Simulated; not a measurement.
Input and command of a calculation (plane waves; scalar-relativistic PAW potentials unless the input names others):

```yaml
crystal:
  lattice:
    - [4.7691315755, 0.0, 0.0]
    - [0.0, 4.7691315755, 0.0]
    - [0.0, 0.0, 3.2120292624]
  atoms:
    - { symbol: Sn, position: [0.0, 0.0, 0.0] }
    - { symbol: Sn, position: [0.5, 0.5, 0.5] }
    - { symbol: O, position: [0.3062736034, 0.3062736034, 0.0] }
    - { symbol: O, position: [0.1937263966, 0.8062736034, 0.5] }
    - { symbol: O, position: [0.6937263966, 0.6937263966, 0.0] }
    - { symbol: O, position: [0.8062736034, 0.1937263966, 0.5] }
basis:
  ecutwfc: 420
kpoints:
  mp_grid: { grid: [6, 6, 8] }
hamiltonian:
  xc: pbesol
  pseudopotentials: { kind: nc }
scf:
  occupations: { method: fixed }
  max_iter: 50
output:
  forces: true
  eigenvalues: true
  stress: true
magnetization:
  spin_polarized: true
  spin_orbit: true
```

```bash
dft run input.yaml --threads 2 --pin off --max-ram 7168MiB --backend cpu --events-out ev --progress --plain --runs-dir out
```

Task: Will this input run?

Result: The program refuses it, because of spin-orbit coupling on scalar files and without noncollinear: true (magnetization: not typed → {"spin_polarized": true, "spin_orbit": true}; hamiltonian.pseudopotentials: not typed → {"kind": "nc"}). Without those keys it is accepted.

Abridged log:
```
Error: 2 input errors — fix all and re-run
  1. inconsistent input (magnetization.spin_orbit, magnetization.noncollinear): true requires noncollinear: true — spin–orbit coupling acts on 2-spinor wavefunctions; set both flags
  2. inconsistent input (magnetization.spin_orbit, hamiltonian.pseudopotentials.kind): true requires a fully-relativistic hamiltonian.pseudopotentials.kind (nc_fr or paw_fr), or kind: all_electron without datasets and paw, which then solves Dirac's equation on LAPW. paw_fr resolves this project's PAW files (source: dft) by j as it reads them
```